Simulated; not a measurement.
# ZrS3: why energy differences converge before total energies

These are results of DFT PBE, scalar-relativistic, plane waves, PAW, not measurements.

```yaml
crystal:
  lattice:
    - [5.17848, 0.00000, 0.00000]
    - [0.00000, 3.65162, 0.00000]
    - [-1.18822, 0.00000, 9.12082]
  atoms:
    - { symbol: Zr, position: [0.28476, 0.75000, 0.65179] }
    - { symbol: Zr, position: [0.71524, 0.25000, 0.34821] }
    - { symbol: S, position: [0.87426, 0.75000, 0.17591] }
    - { symbol: S, position: [0.12574, 0.25000, 0.82409] }
    - { symbol: S, position: [0.23786, 0.25000, 0.44721] }
    - { symbol: S, position: [0.76214, 0.75000, 0.55279] }
    - { symbol: S, position: [0.52338, 0.25000, 0.82381] }
    - { symbol: S, position: [0.47662, 0.75000, 0.17619] }
```

| Property | Result |
| --- | --- |
| Γ-centred k-mesh | 6×8×4 |
| occupation rule | Gaussian smearing, 0.02 eV |
| spin treatment | unpolarised |

A second cell has all atoms moved and the lattice slightly strained:

```yaml
crystal:
  lattice:
    - [5.13083, -0.02780, 0.05474]
    - [-0.01961, 3.62087, 0.01129]
    - [-1.08086, 0.03459, 9.07946]
  atoms:
    - { symbol: Zr, position: [0.30382, 0.72197, 0.63777] }
    - { symbol: Zr, position: [0.69132, 0.28456, 0.35189] }
    - { symbol: S, position: [0.86253, 0.73591, 0.18463] }
    - { symbol: S, position: [0.12892, 0.22448, 0.82314] }
    - { symbol: S, position: [0.23582, 0.23571, 0.44792] }
    - { symbol: S, position: [0.72448, 0.71400, 0.55096] }
    - { symbol: S, position: [0.50170, 0.22708, 0.83340] }
    - { symbol: S, position: [0.46513, 0.77757, 0.15946] }
```

It ran on a 6×6×4 mesh, another than the first cell's, which shifts the difference by nearly the same amount at every cutoff. Both were run at several values of the cutoff; energies per atom at zero smearing, errors against the largest value (600 eV), which isn't proved converged itself.

```csv
cutoff,"error, first cell (meV)","error, second cell (meV)"
200 eV,575.43,575.16
250 eV,101.20,104.80
300 eV,15.37,16.83
350 eV,2.46,2.68
420 eV,0.34,0.39
```

Question: At the largest value the second cell lies 149.24 meV/atom above the first. What is the error of that difference at each value, and where does each quantity come within 1 meV/atom?

Answer: The error of the difference is the second cell's error less the first's:
```
cutoff difference (meV) its error (meV)
200 eV            148.96            -0.28
250 eV            152.84             3.60
300 eV            150.69             1.45
350 eV            149.47             0.23
420 eV            149.29             0.05
```

The first cell's total energy stays within 1 meV/atom from 420 eV on, the difference from 350 eV on. Most of the error cancels, by a factor of about 11 in the median. A missing short wave mostly misdescribes the region near each nucleus, which both cells share; what doesn't cancel comes largely from the change of volume and bonding.

6 further runs of this set aren't shown.

Run times: 12 timed runs behind this (PBE single point; inputs of 8 atoms) took 5.7 to 32 s of wall time each (median 12 s), on 2 threads of Intel Xeon at 2.7 GHz. Launch command: `dft run input.yaml --threads 2 --pin off --max-ram 5120MiB --backend cpu --events-out ev --progress --plain --runs-dir out`. The hosts were shared with other jobs. The program was a development build.
